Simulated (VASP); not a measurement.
# In2Se3 (P-1) in VASP: reference runs

How does In2Se3 come out in PBE? The cell is run as given and disturbed.

Program: VASP 6.6.1. These are calculated values, not measurements. Logs are shortened: lines on timing, memory, paths and dates and some standing lists are left out, and cuts for length are marked.

### 1 Starting point

The typed cell holds 5 atoms: a = 3.975 Å, b = 3.976 Å, c = 9.864 Å, α = 89.81°, β = 89.90°, γ = 60.03°.

The cell comes from a database or a generator and needn't be the stable form of this composition.

### 2 Single point, PBE

INCAR

```
SYSTEM = In2Se3
PREC     = Accurate       ! precision mode
ENCUT    = 520            ! plane-wave cutoff, eV
EDIFF    = 1E-7           ! SCF threshold, eV
ISMEAR   = -1             ! smearing method
SIGMA    = 0.05           ! smearing width, eV
LREAL    = .FALSE.        ! projectors in reciprocal space
LASPH    = .TRUE.         ! aspherical terms in the spheres
NELM     = 100            ! most SCF steps
ALGO     = Normal         ! electronic algorithm
ISIF     = 2              ! what is computed and relaxed
LWAVE    = .FALSE.        ! write WAVECAR
LCHARG   = .FALSE.        ! write CHGCAR
GGA      = PE             ! functional
NBANDS   = 30             ! bands
```

KPOINTS

```
Automatic mesh
0
G
  8 8 3
  0 0 0
```

POSCAR

```
In2Se3
1.0
    3.9754087609      0.0000000000      0.0000000000
    1.9860987340      3.4440312671      0.0000000000
    0.0164400351      0.0283337680      9.8640783640
In Se
2 3
Direct
    0.6668480600      0.6658312300      0.1896293000
    0.3331519400      0.3341687700      0.8103707000
    0.6665612000      0.6688156900      0.6763452800
    0.3334388000      0.3311843100      0.3236547200
    0.0000000000      0.0000000000      0.0000000000
```

Potentials or basis: VASP PAW PBE potentials, release 64 (In_d, Se).

Started as:

```
$ cat potpaw_PBE.64/In_d/POTCAR potpaw_PBE.64/Se/POTCAR > POTCAR
$ mpirun -np 1 vasp_std > vasp.out
```

OUTCAR:

```text
SYSTEM = In2Se3
   PREC = Accurate
   ENCUT = 520
   EDIFF = 1E-7
   ISMEAR = -1
   LREAL = .FALSE.
   LASPH = .TRUE.
   NELM = 100
   ISIF = 2
   GGA = PE

 ion  position               nearest neighbor table
   1  0.667  0.666  0.190-   4 2.65   4 2.65   4 2.65   5 2.96   5 2.96   5 2.96
   2  0.333  0.334  0.810-   3 2.65   3 2.65   3 2.65   5 2.96   5 2.96   5 2.96
   3  0.667  0.669  0.676-   2 2.65   2 2.65   2 2.65
   4  0.333  0.331  0.324-   1 2.65   1 2.65   1 2.65
   5  0.000  0.000  0.000-   1 2.96   2 2.96   1 2.96   2 2.96   2 2.96   1 2.96

  LATTYP: Found a triclinic cell.
 ALAT       =     6.8848328215
 B/A-ratio  =     0.5774154382
 C/A-ratio  =     1.7498277716
 COS(alpha) =     0.0010980696
 COS(beta)  =     0.2881378572
 COS(gamma) =     0.8658899423

  Lattice vectors:

 A1 = (  -5.9615074949,  -3.4440312671,   0.0000000000)
 A2 = (  -3.9754087609,   0.0000000000,   0.0000000000)
 A3 = (  -0.0132287422,  -6.9163963022,  -9.8640783640)

Analysis of symmetry for initial positions (statically):
=====================================================================
 Subroutine PRICEL returns:
 Original cell was already a primitive cell.

 Routine SETGRP: Setting up the symmetry group for a
 triclinic supercell.

 Subroutine GETGRP returns: Found  2 space group operations
 (whereof  2 operations were pure point group operations)
 out of a pool of  2 trial point group operations.

The static configuration has the point symmetry S_2 .

Analysis of symmetry for dynamics (positions and initial velocities):
=====================================================================
 Subroutine PRICEL returns:
 Original cell was already a primitive cell.

 Routine SETGRP: Setting up the symmetry group for a
 triclinic supercell.

 Subroutine GETGRP returns: Found  2 space group operations
 (whereof  2 operations were pure point group operations)
 out of a pool of  2 trial point group operations.

The dynamic configuration has the point symmetry S_2 .

 Subroutine INISYM returns: Found  2 space group operations
 (whereof  2 operations are pure point group operations),
 and found     1 'primitive' translations

----------------------------------------------------------------------------------------

                                     Primitive cell

  volume of cell :     135.0534

  direct lattice vectors                    reciprocal lattice vectors
     3.975408761  0.000000000  0.000000000     0.251546460 -0.145061431 -0.000002564
     1.986098734  3.444031267  0.000000000     0.000000000  0.290357410 -0.000834028
     0.016440035  0.028333768  9.864078364     0.000000000  0.000000000  0.101377946

  length of vectors
     3.975408761  3.975668441  9.864132757     0.290376377  0.290358608  0.101377946

  position of ions in fractional coordinates (direct lattice)
     0.666848060  0.665831230  0.189629300
     0.333151940  0.334168770  0.810370700
     0.666561200  0.668815690  0.676345280
     0.333438800  0.331184310  0.323654720
     0.000000000  0.000000000  0.000000000

  ion indices of the primitive-cell ions
   primitive index   ion index
                 1           1
                 2           2
                 3           3
                 4           4
                 5           5

----------------------------------------------------------------------------------------

 KPOINTS: Automatic mesh

Automatic generation of k-mesh.
 Grid dimensions read from file:
 generate k-points for:    8    8    3

 Generating k-lattice:

  Cartesian coordinates                     Fractional coordinates (reciprocal lattice)
     0.031443307 -0.018132679 -0.000000321     0.125000000 -0.000000000 -0.000000000
     0.000000000  0.036294676 -0.000104254     0.000000000  0.125000000 -0.000000000
     0.000000000  0.000000000  0.033792649     0.000000000  0.000000000  0.333333333

  Length of vectors
     0.036297047  0.036294826  0.033792649

  Shift w.r.t. Gamma in fractional coordinates (k-lattice)
     0.000000000  0.000000000  0.000000000

 Subroutine IBZKPT returns following result:
 ===========================================

 Found     98 irreducible k-points:

 Following reciprocal coordinates:
            Coordinates               Weight
  0.000000  0.000000  0.000000      1.000000
  0.125000 -0.000000 -0.000000      2.000000
  0.250000 -0.000000 -0.000000      2.000000
  0.375000 -0.000000 -0.000000      2.000000
  0.500000 -0.000000 -0.000000      1.000000
  0.000000  0.125000  0.000000      2.000000
[... 16 lines left out ...]
  0.125000  0.375000 -0.000000      2.000000
  0.250000  0.375000  0.000000      2.000000
 [... further k-points ...]
   k-points           NKPTS =     98   k-points in BZ     NKDIM =     98   number of bands    NBANDS=     30
   number of dos      NEDOS =    301   number of ions     NIONS =      5
   total plane-waves  NPLWV =  72000
   dimension x,y,z NGX =    30 NGY =   30 NGZ =   80
   dimension x,y,z NGXF=    60 NGYF=   60 NGZF=  160
   ions per type =               2   3
   NGX,Y,Z   is equivalent  to a cutoff of  12.55, 12.54, 13.48 a.u.
   NGXF,Y,Z  is equivalent  to a cutoff of  25.09, 25.09, 26.97 a.u.
 SYSTEM =  In2Se3
   PREC   = accura    normal or accurate (medium, high low for compatibility)
   ISTART =      0    job   : 0-new  1-cont  2-samecut
   ICHARG =      2    charge: 1-file 2-atom 10-const
   ISPIN  =      1    spin polarized calculation?
   LNONCOLLINEAR =      F non collinear calculations
   LSORBIT =      F    spin-orbit coupling
   LASPH  =      T    aspherical Exc in radial PAW
   ENCUT  =  520.0 eV  38.22 Ry    6.18 a.u.   7.39  7.39 18.34*2*pi/ulx,y,z
   NELM   =    100;   NELMIN=  2; NELMDL= -5     # of ELM steps
   EDIFF  = 0.1E-06   stopping-criterion for ELM
   LREAL  =      F    real-space projection
   EDIFFG = 0.1E-05   stopping-criterion for IOM
   NSW    =      0    number of steps for IOM
   IBRION =     -1    ionic relax: 0-MD 1-quasi-New 2-CG
   NFREE  =      0    steps in history (QN), initial steepest desc. (CG)
   ISIF   =      2    stress and relaxation
   ISYM   =      2    0-nonsym 1-usesym 2-fastsym
   POTIM  = 0.5000    time-step for ionic-motion
   TEBEG  =    0.0;   TEEND  =   0.0 temperature during run
   PSTRESS=    0.0 pullay stress
   NELECT =      44.0000    total number of electrons
   NUPDOWN=      -1.0000    fix difference up-down
   EMIN   =  10.00;   EMAX   =-10.00  energy-range for DOS
   EFERMI =   0.00;   METHOD = LEGACY
   ISMEAR =    -1;   SIGMA  =   0.05  broadening in eV -4-tet -1-fermi 0-gaus
   EFERMI_NEDOS =   21; number of points for ismear=-14 and -15
   IALGO  =     38    algorithm
   IMIX   =      4    mixing-type and parameters
     AMIX     =   0.40;   BMIX     =  1.00
     AMIX_MAG =   1.60;   BMIX_MAG =  1.00
  volume/ion in A,a.u.               =      27.01       182.28
  Fermi-wavevector in a.u.,A,eV,Ry     =   1.126481  2.128741 17.265246  1.268960
  Thomas-Fermi vector in A             =   2.263163
   LORBIT       =      0    0 simple, 1 ext, 2 COOP (PROOUT), +10 PAW based schemes
   GGA     = PE    functional components
   LHFCALC =     F    Hartree Fock is set to
   AEXX    =    0.0000 exact exchange contribution
   IVDW    =     0    specifies the selected vdW correction
   LEPSILON=     F    determine dielectric tensor
   LRPA    =     F    only Hartree local field effects (RPA)
 non-spin polarized calculation
  energy-cutoff  :      520.00
  volume of cell :      135.05
 maximum number of plane-waves:      3683
 NGX is ok and might be reduce to    30
   NGX = 15   NGY = 15   NGZ = 37

 number of electron      43.9999992 magnetization

 Free energy of the ion-electron system (eV)
  ---------------------------------------------------
  ext. energy  EPLUGINS =         0.00000000
  ---------------------------------------------------
  free energy    TOTEN  =       -17.99871703 eV

  energy without entropy =      -17.99602066  energy(sigma->0) =      -17.99736884

 E-fermi :   3.6511     XC(G=0):  -9.1867

 val. band max:        3.4947021881   @ k =   0.2500   0.1250   0.0000
 cond. band min:       3.7150514089   @ k =   0.0000   0.5000   0.0000
 fundamental gap:      0.2203492209
 Fermi energy:         3.6510637290

 k-point     1 :       0.0000    0.0000    0.0000
  band No.  band energies     occupation
      1     -10.4764      2.00000
      2     -10.4763      2.00000
      3     -10.4649      2.00000
      4     -10.4645      2.00000
      5     -10.4592      2.00000
      6     -10.4592      2.00000
[... 22 lines left out ...]
     29       9.7609      0.00000
     30       9.7684      0.00000

 k-point     2 :       0.1250   -0.0000   -0.0000
  band No.  band energies     occupation
      1     -10.5579      2.00000
      2     -10.5348      2.00000
      3     -10.4696      2.00000
      4     -10.4586      2.00000
      5     -10.4305      2.00000
      6     -10.4289      2.00000
[... 22 lines left out ...]
     29      10.0731      0.00000
     30      10.2314      0.00000

 k-point     3 :       0.2500   -0.0000   -0.0000
  band No.  band energies     occupation
      1     -10.6971      2.00000
      2     -10.6409      2.00000
      3     -10.4603      2.00000
      4     -10.4473      2.00000
      5     -10.4174      2.00000
      6     -10.4054      2.00000
[... 22 lines left out ...]
     29      10.0632      0.00000
     30      10.6528      0.00000

 k-point     4 :       0.3750   -0.0000   -0.0000
  band No.  band energies     occupation
      1     -10.8124      2.00000
      2     -10.7275      2.00000
      3     -10.4591      2.00000
      4     -10.4406      2.00000
      5     -10.4240      2.00000
      6     -10.4029      2.00000
[... 616 lines left out ...]
     29       9.5682      0.00000
     30      11.0680      0.00000

 k-point    23 :       0.1250    0.3750   -0.0000
  band No.  band energies     occupation
      1     -10.7542      2.00000
      2     -10.6972      2.00000
      3     -10.4937      2.00000
      4     -10.4526      2.00000
      5     -10.4085      2.00000
      6     -10.3919      2.00000
[... 22 lines left out ...]
     29      10.2523      0.00000
     30      10.6191      0.00000

 k-point    24 :       0.2500    0.3750    0.0000
  band No.  band energies     occupation
      1     -10.7542      2.00000
      2     -10.6972      2.00000
      3     -10.4937      2.00000
      4     -10.4527      2.00000
      5     -10.4085      2.00000
      6     -10.3920      2.00000
[... 22 lines left out ...]
     29      10.2439      0.00000
     30      10.6171      0.00000

 [... further k-points ...]

------------------------ aborting loop because EDIFF is reached ----------------------------------------

  FORCE on cell =-STRESS in cart. coord.  units (eV):
  Direction    XX          YY          ZZ          XY          YZ          ZX
  --------------------------------------------------------------------------------------
  -------------------------------------------------------------------------------------
  Total        1.6385099      1.6382579      1.4782729      0.0048702     -0.0066263     -0.0044983
  in kB       19.4381199     19.4351303     17.5371821      0.0577769     -0.0786098     -0.0533644
  external PRESSURE =      18.8034774 kB  Pullay stress =       0.0000000 kB

 VOLUME and BASIS-vectors are now :
 -----------------------------------------------------------------------------
  energy-cutoff  :      520.00
  volume of cell :      135.05
      direct lattice vectors                 reciprocal lattice vectors
     3.975408761  0.000000000  0.000000000     0.251546460 -0.145061431 -0.000002564
     1.986098734  3.444031267  0.000000000     0.000000000  0.290357410 -0.000834028
     0.016440035  0.028333768  9.864078364     0.000000000  0.000000000  0.101377946

 POSITION                                       TOTAL-FORCE (eV/Angst)
 -----------------------------------------------------------------------------------
      3.97652      2.29852      1.87052        -0.002907     -0.003715     -0.147951
      2.00143      1.17385      7.99356         0.002907      0.003715      0.147951
      3.98931      2.32259      6.67152        -0.001295     -0.001763     -0.250256
      1.98864      1.14978      3.19256         0.001295      0.001763      0.250256
      0.00000      0.00000      0.00000        -0.000000     -0.000000      0.000000
 -----------------------------------------------------------------------------------
    total drift:                                0.000000      0.000000     -0.000000

  FREE ENERGIE OF THE ION-ELECTRON SYSTEM (eV)
  ---------------------------------------------------
  free  energy   TOTEN  =       -17.9987170300 eV

  energy  without entropy=      -17.9960206593  energy(sigma->0) =      -17.99736884
```

Wall time 7.3 min (1 thread of Intel Xeon Platinum 8259CL at 2.50GHz (Skylake/Cascade Lake), shared host); peak memory 0.47 GiB.

Results:

```yaml
Free_energy: -17.9987 eV
Pressure: 1.9 GPa
Largest_force: 0.250 eV/Å
Band_gap_on_the_k_mesh: 0.22 eV, indirect (least direct gap 0.57 eV)
```

Forces in eV/Å, atoms in the order of the input:
```
In  -0.003 -0.004 -0.148
In   0.003  0.004  0.148
Se  -0.001 -0.002 -0.250
Se   0.001  0.002  0.250
Se   0.000  0.000  0.000
```

Caveat: spin-orbit coupling is left out, which moves the levels of the heavy elements; an odd mesh through Γ misses points on the zone boundary, where band edges often lie.

### 3 Single point, PBE (atoms moved at random, drawn with an rms of 0.05 Å)

INCAR

```
SYSTEM = In2Se3
ALGO = Normal
EDIFF = 1E-7
ENCUT = 520
GGA = PE
ISIF = 2
ISMEAR = -1
LASPH = .TRUE.
LCHARG = .FALSE.
LREAL = .FALSE.
LWAVE = .FALSE.
NBANDS = 30
NELM = 100
PREC = Accurate
SIGMA = 0.05
```

KPOINTS

```
k-points
0
G
  8 8 3
  0 0 0
```

POSCAR

```
In2Se3
1.0
    3.9754087609      0.0000000000      0.0000000000
    1.9860987340      3.4440312671      0.0000000000
    0.0164400351      0.0283337680      9.8640783640
In Se
2 3
Direct
    0.6746520000      0.6532510000      0.1931190000
    0.3361000000      0.3326360000      0.8156420000
    0.6794170000      0.6715110000      0.6747720000
    0.3306790000      0.3328370000      0.3225180000
    0.0135030000     -0.0157690000      0.0016580000
```

Potentials or basis: VASP PAW PBE potentials, release 64 (In_d, Se).

Started as:

```
$ cat potpaw_PBE.64/In_d/POTCAR potpaw_PBE.64/Se/POTCAR > POTCAR
$ mpirun -np 1 vasp_std > vasp.out
```

OUTCAR:

```text
SYSTEM = In2Se3
   EDIFF = 1E-7
   ENCUT = 520
   GGA = PE
   ISIF = 2
   ISMEAR = -1
   LASPH = .TRUE.
   LREAL = .FALSE.
   NELM = 100
   PREC = Accurate

 ion  position               nearest neighbor table
   1  0.675  0.653  0.193-   4 2.60   4 2.62   4 2.67   5 2.96   5 2.98   5 2.98
   2  0.336  0.333  0.816-   3 2.65   3 2.67   3 2.73   5 2.90   5 2.95   5 2.97
   3  0.679  0.672  0.675-   2 2.65   2 2.67   2 2.73
   4  0.331  0.333  0.323-   1 2.60   1 2.62   1 2.67
   5  0.014  0.984  0.002-   2 2.90   2 2.95   1 2.96   2 2.97   1 2.98   1 2.98
[... 1002 lines left out ...]
  -------------------------------------------------------------------------------------
  Total        1.7995661      1.4343231      1.4725550     -0.1730722     -0.2068784      0.4020798
  in kB       21.3487772     17.0157928     17.4693490     -2.0532054     -2.4542593      4.7699893
  external PRESSURE =      18.6113063 kB  Pullay stress =       0.0000000 kB

 VOLUME and BASIS-vectors are now :
 -----------------------------------------------------------------------------
  energy-cutoff  :      520.00
  volume of cell :      135.05
      direct lattice vectors                 reciprocal lattice vectors
     3.975408761  0.000000000  0.000000000     0.251546460 -0.145061431 -0.000002564
     1.986098734  3.444031267  0.000000000     0.000000000  0.290357410 -0.000834028
     0.016440035  0.028333768  9.864078364     0.000000000  0.000000000  0.101377946

 POSITION                                       TOTAL-FORCE (eV/Angst)
 -----------------------------------------------------------------------------------
      3.98261      2.25529      1.90494        -0.094236      0.280436     -0.415681
      2.01019      1.16872      8.04556         0.170650      0.050895     -0.287700
      4.04574      2.33182      6.65600        -0.190918     -0.045024      0.126534
      1.98093      1.15544      3.18134         0.087974     -0.247479      0.544236
      2.00849      3.38977      0.01635         0.026529     -0.038827      0.032610
 -----------------------------------------------------------------------------------
    total drift:                                0.000206      0.000036      0.000100

  FREE ENERGIE OF THE ION-ELECTRON SYSTEM (eV)
  ---------------------------------------------------
  free  energy   TOTEN  =       -17.9708061462 eV

  energy  without entropy=      -17.9673302646  energy(sigma->0) =      -17.96906821
```

stdout:

```text
POSCAR found type information on POSCAR InSe
 POSCAR found :  2 types and       5 ions
 scaLAPACK will be used
 LDA part: xc-table for (Slater+PW92), standard interpolation
 POSCAR, INCAR and KPOINTS ok, starting setup
 FFT: planning ... GRIDC
 FFT: planning ... GRID_SOFT
 FFT: planning ... GRID
 WAVECAR not read
 entering main loop
```

Wall time 13 min (1 thread of Intel Xeon Platinum 8259CL at 2.50GHz (Skylake/Cascade Lake), shared host); peak memory 0.48 GiB.

Results:

```
Free energy            : -17.9708 eV
Pressure               : 1.9 GPa
Largest force          : 0.604 eV/Å
Band gap on the k mesh : 0.16 eV, indirect (least direct gap 0.53 eV)
```

Forces on the atoms (eV/Å):
```
In  -0.094  0.280 -0.416
In   0.171  0.051 -0.288
Se  -0.191 -0.045  0.127
Se   0.088 -0.247  0.544
Se   0.027 -0.039  0.033
```

Caveat: spin-orbit coupling is left out, which moves the levels of the heavy elements; an odd mesh through Γ misses points on the zone boundary, where band edges often lie.
